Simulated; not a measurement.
Computed with DFT, r2SCAN, PAW with the program's default frozen-core files, scalar-relativistic.

Each compound is held at the geometry listed; prototypes and MP cells needn't be known phases (conventional cell, sites, settings):

BiF3: Fm-3m, a = 5.76 Å, b = 5.76 Å, c = 5.76 Å, α = 90.00°, β = 90.00°, γ = 90.00°; Bi 4a (0.000 0.000 0.000), F 8c (0.250 0.750 0.750), F 4b (0.500 0.000 0.000); MP-relaxed cell mp-23301; 8×8×8 k mesh, smearing 0.02 eV, no spin
InBi: P4/nmm, a = 4.91 Å, b = 4.91 Å, c = 5.22 Å, α = 90.00°, β = 90.00°, γ = 90.00°; In 2a (0.500 0.500 0.000), Bi 2c (0.500 0.000 0.360); MP-relaxed cell mp-23313; 8×8×7 k mesh, smearing 0.03 eV, no spin
Cs3Bi: Fm-3m, a = 9.39 Å, b = 9.39 Å, c = 9.39 Å, α = 90.00°, β = 90.00°, γ = 90.00°; Cs 8c (0.250 0.750 0.750), Cs 4b (0.500 0.000 0.000), Bi 4a (0.000 0.000 0.000); MP-relaxed cell mp-635413; 8×8×8 k mesh, smearing 0.03 eV, no spin
Li3Bi: Fm-3m, a = 6.69 Å, b = 6.69 Å, c = 6.69 Å, α = 90.00°, β = 90.00°, γ = 90.00°; Li 8c (0.250 0.250 0.750), Li 4b (0.500 0.000 0.000), Bi 4a (0.000 0.000 0.000); MP-relaxed cell mp-23222; 8×8×8 k mesh, smearing 0.01 eV, no spin

Semilocal functionals give too small gaps and can close them; gaps under 0.4 eV may also close off the mesh.

No spin–orbit coupling, which matters for the heavy atoms here.

Problem. Order by the Bader charge on Bi, lowest value first.
A. Cs3Bi (Fm-3m)
B. InBi (P4/nmm)
C. Li3Bi (Fm-3m)
D. BiF3 (Fm-3m)

Solution. C (-2.58 e), A (-1.89 e), B (-0.27 e), D (+2.31 e).

Cost: 4 timed runs behind this (inputs of 4 atoms) took 24 to 76 s of wall time each, on one thread of Intel Xeon 6975P-C (Granite Rapids), where recorded. Some hosts were shared, and the program was a development build.
